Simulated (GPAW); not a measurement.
The system is Au.

```xyz
1
Lattice="0.0000 2.0350 2.0350 2.0350 0.0000 2.0350 2.0350 2.0350 0.0000" Properties=species:S:1:pos:R:3 pbc="T T T"
Au    0.0000    0.0000    0.0000
```

| Quantity | Value |
| --- | --- |
| Program | GPAW 26.7.0 |
| Task | relaxation of cell and atoms |
| Functional | revPBE |
| Dispersion | D3(BJ) |
| Potentials or basis | the program's PAW data sets (release 1.2.1) made for this functional |
| Cutoff | 600 eV |
| Basis | pw |
| k mesh | 11 × 11 × 11 |
| Occupations | fermi-dirac, width 0.05 eV |
| Spin | no spin polarisation |

At the start: pressure 3.4 GPa; volume 16.85 Å³/atom.

**Question.** Where does the relaxation end?

**Answer.** Over 3 steps the energy falls by 3.6 meV/atom and the volume is 17.17 Å³/atom (+1.9 %); space group Fm-3m (No. 225, to 0.05 Å).

The path:
| step | energy change (eV) | largest force (eV/Å) | pressure (GPa) | volume (Å³) |
| --- | --- | --- | --- | --- |
| 1 | 0.0000 | 0.0000 | 3.40 | 16.85 |
| 2 | -0.0034 | 0.0000 | 0.62 | 17.12 |
| 3 | -0.0036 | 0.0000 | 0.02 | 17.17 |

Final structure:
```yaml
crystal:
  lattice:
    - [0.00000, 2.04780, 2.04780]
    - [2.04780, 0.00000, 2.04780]
    - [2.04780, 2.04780, 0.00000]
  atoms:
    - { symbol: Au, position: [0.00000, 0.00000, 0.00000] }
```

Caveat: with this Au data set, volumes or pressures lay over 1.5 % or 2 GPa off other programs in two to four cells of ten; the real-space grid changes only in steps as the cell moves; pairwise dispersion overbinds metals, which lowers pressure and volume.

Run time: the revPBE+D3(BJ) cell relaxation behind this took 31 s on one thread of Arm Neoverse V1. The host was shared, so the time is rough.
